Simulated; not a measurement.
# ScCuO2: how the settings move a relaxation

Aim: see which settings change the result for ScCuO2, by how much, and at what cost.

Program: an electronic-structure code. Level of theory: reference: DFT, PBEsol, PAW with the program's default frozen-core files, scalar-relativistic; relaxation of cell and atoms. These are calculated values, not measurements.

1 further run of the same task is left out (set aside as unsound or not needed). Runs told in other sessions of the task aren't counted.

### Step 1. The starting structure

Symmetry: R-3m, No. 166, trigonal system. The conventional cell has a = 3.216 Å, b = 3.216 Å, c = 17.089 Å, α = 90.00°, β = 90.00°, γ = 120.00°. Sc (site symmetry -3m) has 6 O at 2.13 Å in its first shell of neighbours. Around Cu (site symmetry -3m) lie 2 O at 1.80 Å. O (site symmetry 3m) is surrounded by 1 Cu at 1.80 Å and 3 Sc at 2.13 Å.

Structure file:

```cif
data_structure
_symmetry_space_group_name_H-M 'P 1'
_symmetry_Int_Tables_number 1
_cell_length_a 5.9912
_cell_length_b 5.9912
_cell_length_c 5.9912
_cell_angle_alpha 31.132
_cell_angle_beta 31.132
_cell_angle_gamma 31.132
_cell_volume 51.01
loop_
_atom_site_label
_atom_site_type_symbol
_atom_site_fract_x
_atom_site_fract_y
_atom_site_fract_z
_atom_site_occupancy
Sc1 Sc 0.50000 0.50000 0.50000 1
Cu1 Cu 0.00000 0.00000 0.00000 1
O1 O 0.10520 0.10520 0.10520 1
O2 O 0.89480 0.89480 0.89480 1
```

### Step 2. Reference

Contents of input.yaml:

```yaml
crystal:
  lattice:
    - [1.60775000001, 0.92823489529, 5.6963333333]
    - [-1.60775000001, 0.92823489529, 5.6963333333]
    - [0.0, -1.85646979059, 5.6963333333]
  atoms:
    - { symbol: Sc, position: [0.5, 0.5, 0.5] }
    - { symbol: Cu, position: [0.0, 0.0, 0.0] }
    - { symbol: O, position: [0.1052, 0.1052, 0.1052] }
    - { symbol: O, position: [0.8948, 0.8948, 0.8948] }
kpoints:
  mp_grid: { grid: [10, 10, 10] }
scf:
  occupations: { method: fermi_dirac, width: 0.1 }
hamiltonian:
  xc: pbesol
  pseudopotentials: { kind: paw }
relax:
  f_tol: 0.002
  max_steps: 80
  cell: {}
output:
  forces: true
  stress: true
  write_density: true
  write_potential: true
  elf: true
  volumetric_format: npy
```

Command:

```bash
$ dft run input.yaml --threads 1 --pin off --max-ram 3072MiB --backend cpu --events-out ev --progress --plain --runs-dir out
```

### Step 3. A further run, with the input changed

input.yaml, as its differences from that of step 2:

```diff
@@ -11,5 +11,6 @@
 kpoints:
-  mp_grid: { grid: [10, 10, 10] }
+  mp_grid: { grid: [6, 6, 6] }
 scf:
-  occupations: { method: fermi_dirac, width: 0.1 }
+  occupations: { method: fixed }
+  lower_state_search: standard
 hamiltonian:
@@ -24,5 +25 @@
   stress: true
-  write_density: true
-  write_potential: true
-  elf: true
-  volumetric_format: npy
```

(Steps that only read results are left out.)

**Question.** What will these runs give? Wanted: for each run, ending; energy change; pressure; gap; force.

The runs gave:

| run | ending | energy change | pressure (GPa) | gap (eV) | force (eV/Å) | cycles | time |
| --- | --- | --- | --- | --- | --- | --- | --- |
| reference | converged | 0 | 0.0 | 2.19 | 0.00 | 41 | 30 s |
| 1: mp_grid.grid [6, 6, 6], occupations.method fixed, lower_state_search standard | converged | +0.1 meV/atom (σ→0) | 0.0 | 2.19 | 0.00 | 48 | 9.3 s |

Times don't compare one to one where runs were asked for different outputs or read a saved state (see the inputs); cycles may leave out searches for a lower state.

**Reading.** Changing the k-point mesh, smearing and search for lower states hardly moves the energy: +0.1 meV/atom.

Run times: of two timed runs behind this (inputs of 4 atoms), the shorter took 9.3 s of wall time and the longer 49 s, on one thread of Arm Neoverse V2 or Intel Xeon 6975P-C (Granite Rapids). Among them: PBEsol relaxation, 49 s. The hosts were shared, so the times are rough. The program was a development build.
